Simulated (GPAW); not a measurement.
# Mg5Ge (F-43m) in GPAW: equation of state with LDA

Aim: the equation of state of Mg5Ge with LDA.

All numbers are computed with GPAW 26.7.0; they aren't measurements. Logs are shortened: lines on timing, memory, paths and dates and some standing lists are left out, and cuts for length are marked. The log counts tension as positive stress, the text compression.

**1. The crystal as given**

The structure is cubic, space group F-43m (No. 216). The conventional cell has a = 8.194 Å, b = 8.194 Å, c = 8.194 Å, α = 90.00°, β = 90.00°, γ = 90.00°. Around Ge (site symmetry -43m) lie 16 Mg at 3.40 to 3.55 Å. Mg (site symmetry 3m) has 6 Mg at 2.89 to 2.90 Å as nearest neighbours. Mg (site symmetry -43m) has 12 Mg at 3.40 Å and 4 Ge at 3.55 Å as nearest neighbours.

The cell comes from a database or a generator and needn't be the stable form of this composition.

**2. Equation of state, LDA**

run.py

```python
from ase import Atoms
from ase.eos import EquationOfState
from ase.io import Trajectory
from ase.units import GPa
from gpaw import GPAW, PW

atoms = Atoms(['Ge', 'Mg', 'Mg', 'Mg', 'Mg', 'Mg'],
              cell=[[0.0, 4.096763, 4.096763],
                    [4.096763, 0.0, 4.096763],
                    [4.096763, 4.096763, 0.0]],
              scaled_positions=[[0.0, 0.0, 0.0],
                                [0.625165, 0.124505, 0.625165],
                                [0.625165, 0.625165, 0.124505],
                                [0.625165, 0.625165, 0.625165],
                                [0.124505, 0.625165, 0.625165],
                                [0.25, 0.25, 0.25]],
              pbc=True)

traj = Trajectory('eos.traj', 'w')
volumes, energies = [], []
for x in [0.94, 0.96, 0.98, 1.0, 1.02, 1.04, 1.06]:
    a = atoms.copy()
    a.set_cell(atoms.cell * x**(1 / 3), scale_atoms=True)
    calc = GPAW(mode=PW(800),
                xc='LDA',
                kpts={'size': (5, 5, 5), 'gamma': True},
                occupations={'name': 'fermi-dirac', 'width': 0.05},
                nbands=44,
                convergence={'density': 1e-05, 'energy': 1e-05},
                maxiter=150,
                txt=f'eos-{x:.2f}.txt')
    a.calc = calc
    energies.append(a.get_potential_energy(force_consistent=True))
    volumes.append(a.get_volume())
    p = -a.get_stress()[:3].mean() / GPa
    calc.write(f'eos-{x:.2f}.gpw')
    traj.write(a)
    print(f'{x:.2f} {volumes[-1]:10.4f} A^3 {energies[-1]:14.6f} eV {p:9.3f} GPa', flush=True)

v0, e0, B = EquationOfState(volumes, energies, eos='birchmurnaghan').fit()
print(f'V0 = {v0:.4f} A^3, E0 = {e0:.6f} eV, B0 = {B / GPa:.2f} GPa')
```

Potentials or basis: the program's PAW data sets (release 1.2.1) made for this functional, pw.

The run is started by

```console
$ OMP_NUM_THREADS=1 python run.py
```

The log of the run:

```text
__  _  _
 | _ |_)|_||  |
 |__||  | ||/\| - 26.7.0

Input parameters:
  mode=PW(ecut=800.0),
  convergence={'density': 1e-05, 'energy': 1e-05},
  kpts=MonkhorstPack(size=(5, 5, 5), gamma=True),
  maxiter=150,
  nbands=44,
  occupations=Occupations(name='fermi-dirac', width=0.05),
  xc=XC(name='LDA')

Diagonalizing LCAO Hamiltonian
Converting LCAO to pw mode

                       Mg
                 Mg
                  Mg

                     Mg
             Mg

       Ge

Atoms  # Å, Bohr magnetons
|   | symbol |        x |        y |        z |    initial magnetic moments |
|---|--------|----------|----------|----------|-----------------------------|
| 0 |     Ge | 0.000000 | 0.000000 | 0.000000 | ( 0.0000,  0.0000,  0.0000) |
| 1 |     Mg | 3.029712 | 5.053077 | 3.029712 | ( 0.0000,  0.0000,  0.0000) |
| 2 |     Mg | 3.029712 | 3.029712 | 5.053077 | ( 0.0000,  0.0000,  0.0000) |
| 3 |     Mg | 5.053077 | 5.053077 | 5.053077 | ( 0.0000,  0.0000,  0.0000) |
| 4 |     Mg | 5.053077 | 3.029712 | 3.029712 | ( 0.0000,  0.0000,  0.0000) |
| 5 |     Mg | 2.020697 | 2.020697 | 2.020697 | ( 0.0000,  0.0000,  0.0000) |

Unit cell  # Å
| periodic |        x |        y |        z |  lengths |    angles |
|----------|----------|----------|----------|----------|-----------|
|      yes | 0.000000 | 4.041395 | 4.041395 | 5.715395 | 60.000000 |
|      yes | 4.041395 | 0.000000 | 4.041395 | 5.715395 | 60.000000 |
|      yes | 4.041395 | 4.041395 | 0.000000 | 5.715395 | 60.000000 |

Number of symmetries: 24
Symmetry operations  # r_c * U_cc + t_c -> r_c
|    | kind |            matrix            |
|----|------|------------------------------|
|  0 |  E   |  1, 0, 0,  0, 1, 0,  0, 0, 1 |
|  1 |  σ   |  1, 0, 0,  0, 0, 1,  0, 1, 0 |
|  2 |  σ   |  1, 0,-1,  0, 1,-1,  0, 0,-1 |
|  3 |  C3  |  1, 0,-1,  0, 0,-1,  0, 1,-1 |
|  4 |  C3  |  1,-1, 0,  0,-1, 1,  0,-1, 0 |
|  5 |  σ   |  1,-1, 0,  0,-1, 0,  0,-1, 1 |
|  6 |  σ   |  0, 1, 0,  1, 0, 0,  0, 0, 1 |
|  7 |  C3  |  0, 1, 0,  0, 0, 1,  1, 0, 0 |
|  8 |  C2  |  0, 1,-1,  1, 0,-1,  0, 0,-1 |
|  9 |  S4  |  0, 1,-1,  0, 0,-1,  1, 0,-1 |
| 10 |  C3  |  0, 0, 1,  1, 0, 0,  0, 1, 0 |
| 11 |  σ   |  0, 0, 1,  0, 1, 0,  1, 0, 0 |
| 12 |  S4  |  0, 0,-1,  1, 0,-1,  0, 1,-1 |
| 13 |  C3  |  0, 0,-1,  0, 1,-1,  1, 0,-1 |
| 14 |  S4  |  0,-1, 1,  1,-1, 0,  0,-1, 0 |
| 15 |  C2  |  0,-1, 1,  0,-1, 0,  1,-1, 0 |
| 16 |  C3  |  0,-1, 0,  1,-1, 0,  0,-1, 1 |
| 17 |  S4  |  0,-1, 0,  0,-1, 1,  1,-1, 0 |
| 18 |  S4  | -1, 1, 0, -1, 0, 1, -1, 0, 0 |
| 19 |  C3  | -1, 1, 0, -1, 0, 0, -1, 0, 1 |
| 20 |  C3  | -1, 0, 1, -1, 1, 0, -1, 0, 0 |
| 21 |  S4  | -1, 0, 1, -1, 0, 0, -1, 1, 0 |
| 22 |  σ   | -1, 0, 0, -1, 1, 0, -1, 0, 1 |
| 23 |  C2  | -1, 0, 0, -1, 0, 1, -1, 1, 0 |

BZ-sampling:
  Number of BZ points: 125
  Number of IBZ points: 10

  Monkhorst-Pack size: [5, 5, 5]
  Monkhorst-Pack shift: [0, 0, 0]

K-points  # in reciprocal-cell coordinates
|   |                                coordinates |     weight |
|---|--------------------------------------------|------------|
| 0 | (  0.00000000,   0.00000000,   0.00000000) | 0.00800000 |
| 1 | (  0.20000000,   0.20000000,   0.00000000) | 0.04800000 |
| 2 | (  0.20000000,   0.20000000,   0.20000000) | 0.06400000 |
| 3 | (  0.40000000,   0.20000000,  -0.20000000) | 0.19200000 |
| 4 | (  0.40000000,   0.20000000,   0.20000000) | 0.09600000 |
| 5 | (  0.40000000,   0.40000000,  -0.40000000) | 0.19200000 |
| 6 | (  0.40000000,   0.40000000,  -0.20000000) | 0.09600000 |
| 7 | (  0.40000000,   0.40000000,   0.00000000) | 0.04800000 |
| 8 | (  0.40000000,   0.40000000,   0.20000000) | 0.19200000 |
| 9 | (  0.40000000,   0.40000000,   0.40000000) | 0.06400000 |

Plane wave coefficients: 6855
Cutoff: 800.0 eV

Spin-components: 1 (collinear spins)
Bands:           44
Projectors:      30
Spin-degeneracy: 2
Datatype:        complex128

Parallelization:
  kpt:    1
  domain: 1
  band:   1

Density:
  Valence electrons: 54.0
  Components: 1
  Grid points: [40 40 40]
  Charge: 0.0  # |e|

Potential:
  Grid points: [40 40 40]

species:
  Ge:
    name:    Germanium
    Z:       32.0
    valence: 4
    core:    28
    charge:  0.0  # [|e|]
    compensation charges:
      type: gauss
      rc: 0.32  # [Å]
      lmax: 2
    cutoffs:
      filter: 1.77  # [Å]
      core: 3.42  # [Å]
    projectors
    | kind |    occ | energy [eV] | rcut [Å] |
    |------|--------|-------------|----------|
    |   4s |  2.000 |     -11.940 |    1.005 |
    |   4p |  2.000 |      -4.047 |    1.005 |
    |    s |        |      15.272 |    1.005 |
    |    p |        |      23.164 |    1.005 |
    |    d |        |       0.000 |    1.005 |

    Using partial waves for Ge as LCAO basis

  Mg:
    name:    Magnesium
    Z:       12.0
    valence: 10
    core:    2
    charge:  0.0  # [|e|]
    compensation charges:
      type: gauss
      rc: 0.33  # [Å]
      lmax: 2
    cutoffs:
      filter: 1.86  # [Å]
      core: 0.54  # [Å]
    projectors
    | kind |    occ | energy [eV] | rcut [Å] |
    |------|--------|-------------|----------|
    |   2s |  2.000 |     -79.291 |    1.090 |
    |   3s |  2.000 |      -4.782 |    1.090 |
    |   2p |  6.000 |     -46.725 |    1.085 |
    |   3p |  0.000 |      -1.374 |    1.085 |
    |    d |        |       0.000 |    1.037 |

    Using partial waves for Mg as LCAO basis

Reference energy: -84153.967798  # eV

eigensolver:
  PPCG
  Converge bands: occupied
  niter=2

density mixing:
  MSR1-Mixer
  Pratt-step length: 0.05
  Maximum mixing coefficient: 0.75
  Old densities: 10
  SVD Regularization: 0.005
  Good broyden scale: 1.0
  Trust region scale: 1.0
  Backstep threshold: 4.0
  History deletion threshold: 6.0
  Fourier metric: weight=20.0, sigma=0.015

occupation numbers:
  Fermi-Dirac:
    width: 0.0500  # eV

poisson solver:
  ecut: 6400.0  # eV

xc functional:
  name: None

convergence criteria:
- Maximum integral of absolute [dens]ity change: 1e-05 electrons / valence electron
- Maximum [total energy] change in last 3 cyles: 1e-05 eV / valence electron
- Maximum integral of absolute [eigenst]ate change: 4e-08 eV^2 / valence electron
maximum number of iterations: 150

SCF iterations
|iter     | |      energy | eigst |  dens |
|---------|-|-------------|-------|-------|
|iter:   1| |  -14.034807 | +0.25 |       |
|iter:   2| |  -14.052182 | -2.04 | -1.51 |
|iter:   3| |  -14.326673 | -2.19 | -1.53 |
|iter:   4| |  -13.950527 | -2.39 | -1.56 |
|iter:   5| |  -13.939145 | -3.35 | -2.02 |
|iter:   6| |  -13.939035 | -4.48 | -2.49 |
|iter:   7| |  -13.939012c| -5.68 | -3.14 |
|iter:   8| |  -13.939019c| -6.68 | -3.70 |
|iter:   9| |  -13.939019c| -7.87c| -4.36 |
|iter:  10| |  -13.939019c| -8.68c| -5.26c|

Converged in 10 steps
Energy contributions relative to reference atoms: (reference = -84153.967798)

Energy contributions:
  Kinetic:          -3.487325
  Coulomb:          10.370359
  Zero:             -0.397638
  External:          0.000000
  Xc:              -20.411996
  Entropy:          -0.024836
  Spinorbit:         0.000000
  ----------------------------
  Free energy:     -13.951437
  Extrapolated:    -13.939019

dipole moment: (-32.647507, -32.647507, -32.647507)  # |e|*Ang

Fermi level: 3.940
Eigenvalues  # (at kpt = [0.000, 0.000, 0.000])
| band index |      eig [eV] | occ [0-2] |
|------------|---------------|-----------|
|          0 |       -71.643 |     2.000 |
|        ... |               |           |
|         21 |        -0.442 |     2.000 |
|         22 |         2.392 |     2.000 |
|         23 |         2.392 |     2.000 |
|         24 |         2.392 |     2.000 |
|         25 |         2.740 |     2.000 |
|         26 |         3.735 |     1.968 |
[... 8 lines left out ...]
|         35 |        11.827 |     0.000 |
|         36 |        11.827 |     0.000 |
|        ... |               |           |
|         43 |        15.272 |     0.000 |

No gap
No difference between direct/indirect transitions

Stress tensor  # eV/Ang^3
|         x |         y |         z |
|-----------|-----------|-----------|
|  0.006409 | -0.000000 |  0.000000 |
| -0.000000 |  0.006409 | -0.000000 |
|  0.000000 | -0.000000 |  0.006409 |

# Writing to eos-0.96.gpw (mode='')
```

Run time: 4.2 min. Hardware: 1 thread of Intel Xeon 6975P-C (Granite Rapids), shared host; peak memory 0.54 GiB.

Results:

```
Equilibrium volume                        : 21.44 Å³/atom (rough: see the caveat)
Bulk modulus at fixed shape and positions : 41 GPa (rough)
```

Energy against volume, from the lowest point:
```
volume (Å³/atom)  energy (meV/atom)
          21.544               0.00
          22.003               1.78
          22.461               5.78
          22.919              11.79
          23.378              19.61
          23.836              29.06
          24.294              39.96
```

Caveat: the minimum lies near or beyond the end of the volumes run; the cell was scaled at fixed shape and fractional positions, which overstates the stiffness of a crystal with free parameters, most of all of layers and chains.
